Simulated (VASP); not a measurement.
# Cu3N (Pm-3m) in VASP: a series of runs, part 2 of 2

VASP 6.6.1. The steps go on from the part before.

### Step 5. Band structure, TB-mBJ

Input file POSCAR:

```
Cu3N
1.0
    3.8070000000      0.0000000000      0.0000000000
    0.0000000000      3.8070000000      0.0000000000
    0.0000000000      0.0000000000      3.8070000000
Cu N
3 1
Direct
    0.0000000000      0.0000000000      0.5000000000
    0.0000000000      0.5000000000      0.0000000000
    0.5000000000      0.0000000000      0.0000000000
    0.0000000000      0.0000000000      0.0000000000
```

Input file INCAR.step1:

```
SYSTEM = Cu3N
PREC = Accurate ; ENCUT = 520
EDIFF = 1E-5 ; ISMEAR = 0
SIGMA = 0.02 ; LREAL = .False.
LASPH = .True. ; NELM = 80
ALGO = Normal ; ISIF = 2
LWAVE = .True. ; LCHARG = .False.
LMAXMIX = 4 ; GGA = PE
```

Input file INCAR.step2:

```
SYSTEM = Cu3N
PREC = Accurate ; ENCUT = 520
EDIFF = 1E-7 ; ISMEAR = 0
SIGMA = 0.02 ; LREAL = .False.
LASPH = .True. ; NELM = 80
ALGO = Normal ; ISIF = 2
LWAVE = .False. ; LCHARG = .False.
LMAXMIX = 4 ; METAGGA = MBJ
ISTART = 1
```

Input file KPOINTS:

```
regular mesh
0
Gamma
  8 8 8
  0 0 0
```

Input file KPOINTS_OPT:

```
path GXMGRX,MR
15
line-mode
reciprocal
 0.0000000000  0.0000000000  0.0000000000  G
 0.0000000000  0.5000000000  0.0000000000  X

 0.0000000000  0.5000000000  0.0000000000  X
 0.5000000000  0.5000000000  0.0000000000  M

 0.5000000000  0.5000000000  0.0000000000  M
 0.0000000000  0.0000000000  0.0000000000  G

 0.0000000000  0.0000000000  0.0000000000  G
 0.5000000000  0.5000000000  0.5000000000  R

 0.5000000000  0.5000000000  0.5000000000  R
 0.0000000000  0.5000000000  0.0000000000  X

 0.5000000000  0.5000000000  0.0000000000  M
 0.5000000000  0.5000000000  0.5000000000  R
```

Potentials or basis: VASP PAW PBE potentials, release 64 (Cu, N).

Command:

```
cat potpaw_PBE.64/Cu/POTCAR potpaw_PBE.64/N/POTCAR > POTCAR
cp INCAR.step1 INCAR
mpirun -np 1 vasp_std > vasp.out
cp INCAR.step2 INCAR
mpirun -np 1 vasp_std > vasp.out
```

OUTCAR:

```text
SYSTEM = Cu3N
   PREC = Accurate
   ENCUT = 520
   EDIFF = 1E-7
   ISMEAR = 0
   LREAL = .False.
   LASPH = .True.
   NELM = 80
   ISIF = 2
   METAGGA = MBJ
   ISTART = 1

 ion  position               nearest neighbor table
   1  0.000  0.000  0.500-   4 1.90   4 1.90   2 2.69   2 2.69   3 2.69   3 2.69   2 2.69   2 2.69
                             3 2.69   3 2.69
   2  0.000  0.500  0.000-   4 1.90   4 1.90   1 2.69   1 2.69   1 2.69   3 2.69   3 2.69   1 2.69
                             3 2.69   3 2.69
   3  0.500  0.000  0.000-   4 1.90   4 1.90   1 2.69   1 2.69   2 2.69   1 2.69   2 2.69   2 2.69
                             1 2.69   2 2.69
   4  0.000  0.000  0.000-   1 1.90   2 1.90   3 1.90   1 1.90   2 1.90   3 1.90
[... 827 lines left out ...]
  -------------------------------------------------------------------------------------
  Total     -237.0695158   -237.0695158   -237.0695158      0.0000000      0.0000000     -0.0000000
  in kB    -6883.9493236  -6883.9493236  -6883.9493236      0.0000000      0.0000000     -0.0000000
  external PRESSURE =   -6883.9493236 kB  Pullay stress =       0.0000000 kB

 VOLUME and BASIS-vectors are now :
 -----------------------------------------------------------------------------
  energy-cutoff  :      520.00
  volume of cell :       55.18
      direct lattice vectors                 reciprocal lattice vectors
     3.807000000  0.000000000  0.000000000     0.262674022  0.000000000  0.000000000
     0.000000000  3.807000000  0.000000000     0.000000000  0.262674022  0.000000000
     0.000000000  0.000000000  3.807000000     0.000000000  0.000000000  0.262674022

 POSITION                                       TOTAL-FORCE (eV/Angst)
 -----------------------------------------------------------------------------------
      0.00000      0.00000      1.90350         0.000000      0.000000      0.000000
      0.00000      1.90350      0.00000         0.000000      0.000000      0.000000
      1.90350      0.00000      0.00000         0.000000      0.000000      0.000000
      0.00000      0.00000      0.00000         0.000000      0.000000      0.000000
 -----------------------------------------------------------------------------------
    total drift:                               -0.000000      0.000000     -0.000000

  FREE ENERGIE OF THE ION-ELECTRON SYSTEM (eV)
  ---------------------------------------------------
  free  energy   TOTEN  =       276.7591438899 eV

  energy  without entropy=      276.7591438899  energy(sigma->0) =      276.75914389
```

It took 2 min on 1 thread of Intel Xeon 6975P-C (Granite Rapids), shared host; peak memory 0.21 GiB.

Results:

* Band gap on the k mesh: 0.34 eV, indirect (least direct gap 1.02 eV)
* Band gap along the path: 0.34 eV, indirect (least direct gap 1.02 eV)

Levels at the corners of the path, in eV from the valence-band top:
```csv
point,band 16,band 17,band 18,band 19,band 20,band 21,band 22,band 23
Γ,-2.08,-2.08,-2.08,-1.90,1.04,5.84,5.84,6.98
X,-2.26,-2.07,-1.64,-1.64,1.81,3.32,7.50,7.50
X,-2.26,-2.07,-1.64,-1.64,1.81,3.32,7.50,7.50
M,-2.25,-1.12,-1.12,-0.94,0.34,4.19,5.01,5.01
M,-2.25,-1.12,-1.12,-0.94,0.34,4.19,5.01,5.01
Γ,-2.08,-2.08,-2.08,-1.90,1.04,5.84,5.84,6.98
Γ,-2.08,-2.08,-2.08,-1.90,1.04,5.84,5.84,6.98
R,-2.05,0.00,0.00,0.00,1.16,1.16,1.16,5.82
R,-2.05,0.00,0.00,0.00,1.16,1.16,1.16,5.82
X,-2.26,-2.07,-1.64,-1.64,1.81,3.32,7.50,7.50
M,-2.25,-1.12,-1.12,-0.94,0.34,4.19,5.01,5.01
R,-2.05,0.00,0.00,0.00,1.16,1.16,1.16,5.82
```

Caveat: the PAW data sets were made with another functional, which shifts forces and pressure a little.

### Step 6. Dielectric tensor, PBEsol

Input file INCAR:

```
SYSTEM = Cu3N
PREC = Accurate
ENCUT = 800
EDIFF = 1E-8
ISMEAR = 0
SIGMA = 0.01
LREAL = .False.
LASPH = .True.
NELM = 100
ALGO = Normal
ISIF = 2
LWAVE = .False.
LCHARG = .False.
GGA = PS
LEPSILON = .True.
```

Input file KPOINTS:

```
regular mesh
0
Gamma
  10 10 10
  0 0 0
```

POSCAR is that of step 5.

Potentials or basis: VASP PAW PBE potentials, release 64 (Cu, N).

Command:

```
cat potpaw_PBE.64/Cu/POTCAR potpaw_PBE.64/N/POTCAR > POTCAR
mpirun -np 1 vasp_std > vasp.out
```

OUTCAR:

```text
SYSTEM = Cu3N
   PREC = Accurate
   ENCUT = 800
   EDIFF = 1E-8
   ISMEAR = 0
   LREAL = .False.
   LASPH = .True.
   NELM = 100
   ISIF = 2
   GGA = PS
   LEPSILON = .True.

 ion  position               nearest neighbor table
   1  0.000  0.000  0.500-   4 1.90   4 1.90   2 2.69   2 2.69   3 2.69   3 2.69   2 2.69   2 2.69
                             3 2.69   3 2.69
   2  0.000  0.500  0.000-   4 1.90   4 1.90   1 2.69   1 2.69   1 2.69   3 2.69   3 2.69   1 2.69
                             3 2.69   3 2.69
   3  0.500  0.000  0.000-   4 1.90   4 1.90   1 2.69   1 2.69   2 2.69   1 2.69   2 2.69   2 2.69
                             1 2.69   2 2.69
   4  0.000  0.000  0.000-   1 1.90   2 1.90   3 1.90   1 1.90   2 1.90   3 1.90

  LATTYP: Found a simple cubic cell.
 ALAT       =     3.8070000000

  Lattice vectors:

 A1 = (   3.8070000000,   0.0000000000,   0.0000000000)
 A2 = (   0.0000000000,   3.8070000000,   0.0000000000)
 A3 = (   0.0000000000,   0.0000000000,   3.8070000000)

Analysis of symmetry for initial positions (statically):
=====================================================================
 Subroutine PRICEL returns:
 Original cell was already a primitive cell.

 Routine SETGRP: Setting up the symmetry group for a
 simple cubic supercell.

 Subroutine GETGRP returns: Found 48 space group operations
 (whereof 48 operations were pure point group operations)
 out of a pool of 48 trial point group operations.

The static configuration has the point symmetry O_h .

Analysis of symmetry for dynamics (positions and initial velocities):
=====================================================================
 Subroutine PRICEL returns:
 Original cell was already a primitive cell.

 Routine SETGRP: Setting up the symmetry group for a
 simple cubic supercell.

[... 821 lines left out ...]
 ------------------------------------------------------

 Free energy of the ion-electron system (eV)
  ---------------------------------------------------
  ---------------------------------------------------
  free energy    TOTEN  =        -2.27855471 eV

  energy without entropy =       -2.27855471

------------------------ aborting loop because EDIFF is reached ----------------------------------------

--------------------------------------- Ionic step        2  -------------------------------------------

------------------------ aborting loop because EDIFF is reached ----------------------------------------

--------------------------------------- Ionic step        3  -------------------------------------------

 Free energy of the ion-electron system (eV)
  ---------------------------------------------------
  ---------------------------------------------------
  free energy    TOTEN  =        -2.27855359 eV

  energy without entropy =       -2.27855359

------------------------ aborting loop because EDIFF is reached ----------------------------------------

 PIEZOELECTRIC TENSOR FIELD DIRECTION 3  (e Angst)
 -----------------------------------------------------------------------------
    -0.00287  0.00000  0.00000           (  0.00021  0.00000  0.00000)
     0.00000 -0.00287 -0.00000           (  0.00000  0.00021 -0.00000)
     0.00000 -0.00000  0.01054           (  0.00000 -0.00000  0.00005)

 PIEZOELECTRIC TENSOR FIELD DIRECTION 3  (C/m^2)
 -----------------------------------------------------------------------------
    -0.00083  0.00000  0.00000
     0.00000 -0.00083 -0.00000
     0.00000 -0.00000  0.00306

 MACROSCOPIC STATIC DIELECTRIC TENSOR (including local field effects in DFT)
 ------------------------------------------------------
          15.590496     0.000000     0.000000
          -0.000000    15.590496     0.000000
          -0.000000     0.000000    15.590496
 ------------------------------------------------------

 PIEZOELECTRIC TENSOR (including local field effects)  for field in x, y, z        (e  Angst)
          XX          YY          ZZ          XY          YZ          ZX
  --------------------------------------------------------------------------------
  x     0.00000     0.00000     0.00000     0.00000     0.00000     0.00000
  y     0.00000     0.00000     0.00000     0.00000     0.00000     0.00000
  z     0.00000     0.00000     0.00000     0.00000     0.00000     0.00000

 PIEZOELECTRIC TENSOR (including local field effects)  for field in x, y, z        (C/m^2)
          XX          YY          ZZ          XY          YZ          ZX
  --------------------------------------------------------------------------------
  x     0.00000     0.00000     0.00000     0.00000     0.00000     0.00000
  y     0.00000     0.00000     0.00000     0.00000     0.00000     0.00000
  z     0.00000     0.00000     0.00000     0.00000     0.00000     0.00000

 BORN EFFECTIVE CHARGES (including local field effects) (in |e|, cummulative output)
 ---------------------------------------------------------------------------------
 ion    1
    1    -0.00305    -0.00000     0.00000
    2    -0.00000    -0.00305     0.00000
    3     0.00000     0.00000     1.52784
 ion    2
    1    -0.00305    -0.00000     0.00000
    2    -0.00000     1.52784     0.00000
    3    -0.00000     0.00000    -0.00305
 ion    3
    1     1.52784    -0.00000     0.00000
    2     0.00000    -0.00305    -0.00000
    3    -0.00000    -0.00000    -0.00305
 ion    4
    1    -1.52174    -0.00000     0.00000
    2    -0.00000    -1.52174    -0.00000
    3    -0.00000     0.00000    -1.52174
```

stdout:

```text
POSCAR found type information on POSCAR CuN
 POSCAR found :  2 types and       4 ions
 scaLAPACK will be used
 -----------------------------------------------------------------------------
|                                                                             |
|                                                                             |
|     You enforced a specific xc type in the INCAR file but a different       |
[... 28 lines left out ...]
  Direction:   1
 dielectric tensor                  component  1 :    15.590    -1.607    -1.113
 Linear response to external field, progress :
  Direction:   2
 dielectric tensor                  component  2 :    -1.610    15.590    -1.110
 Linear response to external field, progress :
  Direction:   3
 dielectric tensor                  component  3 :    -0.881    -1.839    15.590
 Born effective charges drift removed
```

Run time: 14 min. Hardware: 1 thread of Intel Xeon 6975P-C (Granite Rapids), shared host; peak memory 0.76 GiB.

What came out:

```
Band gap on the k mesh                  : 0.15 eV, indirect (least direct gap 0.68 eV)
Electronic dielectric tensor (diagonal) : 15.59
Born charges (mean of the diagonal)     : Cu +0.51; N -1.52 e
```

Levels at points of the mesh, in eV from the valence-band top:
```
           k point  band 17  band 18  band 19  band 20  band 21  band 22
(0.00, 0.00, 0.00)    -1.83    -1.83    -1.79     1.00     5.27     5.27
(0.50, 0.00, 0.00)    -1.83    -1.42    -1.42     1.56     3.31     6.76
(0.50, 0.50, 0.00)    -1.08    -1.08    -0.69     0.15     3.56     4.83
(0.50, 0.50, 0.50)     0.00     0.00     0.00     0.76     0.76     0.76
```

Electronic dielectric tensor:
```
15.59  0.00  0.00
 0.00 15.59  0.00
 0.00  0.00 15.59
```

Born effective charge tensors (e):
atom 1, Cu
```
0.00 0.00 0.00
0.00 0.00 0.00
0.00 0.00 1.53
```
atom 2, Cu
```
0.00 0.00 0.00
0.00 1.53 0.00
0.00 0.00 0.00
```
atom 3, Cu
```
1.53 0.00 0.00
0.00 0.00 0.00
0.00 0.00 0.00
```
atom 4, N
```
-1.52  0.00  0.00
 0.00 -1.52  0.00
 0.00  0.00 -1.52
```

Caveat: the gap is small at this level, which inflates the dielectric constant; the PAW data sets were made with another functional, which shifts forces and pressure a little.

### Step 7. The reference run

An earlier run on the cell as given: functional PBEsol; potentials or basis VASP PAW PBE potentials, release 64 (Cu, N); cutoff 520 eV; k mesh 7 × 7 × 7; occupations fermi-dirac, width 0.05 eV; no spin polarisation.

- Pressure: -3.6 GPa
- Band gap on the k mesh: 0.95 eV, indirect (least direct gap 1.34 eV)

### Step 8. The runs side by side

```csv
task,level,potentials or basis,k mesh,cutoff (eV),smearing,ladder,gap on the mesh (eV),pressure (GPa)
band structure,LDA,"VASP PAW LDA potentials, release 64 (Cu, N)",8 × 8 × 8,520,gaussian 0.02 eV,gaps,0.21,-8.0
band structure,PBEsol,"VASP PAW PBE potentials, release 64 (Cu, N)",8 × 8 × 8,520,gaussian 0.02 eV,gaps,0.14,-3.5
band structure,r2SCAN,"VASP PAW PBE potentials, release 64 (Cu, N)",8 × 8 × 8,520,gaussian 0.02 eV,gaps,0.30,-1.2
band structure,TB-mBJ,"VASP PAW PBE potentials, release 64 (Cu, N)",8 × 8 × 8,520,gaussian 0.02 eV,gaps,0.34,-
dielectric tensor,PBEsol,"VASP PAW PBE potentials, release 64 (Cu, N)",10 × 10 × 10,800,gaussian 0.01 eV,-,0.15,-
single point,PBEsol,"VASP PAW PBE potentials, release 64 (Cu, N)",7 × 7 × 7,520,fermi-dirac 0.05 eV,free,0.95,-3.6
```

Alike in all rows: no spin polarisation; cell as given.

Caveats: the PAW data sets were made with another functional, which shifts forces and pressure a little (some runs); the gap is small at this level, which inflates the dielectric constant (some runs); an odd mesh through Γ misses points on the zone boundary, where band edges often lie (some runs).

Total energies depend on the potentials used, so only differences within one code and one set of settings carry meaning.
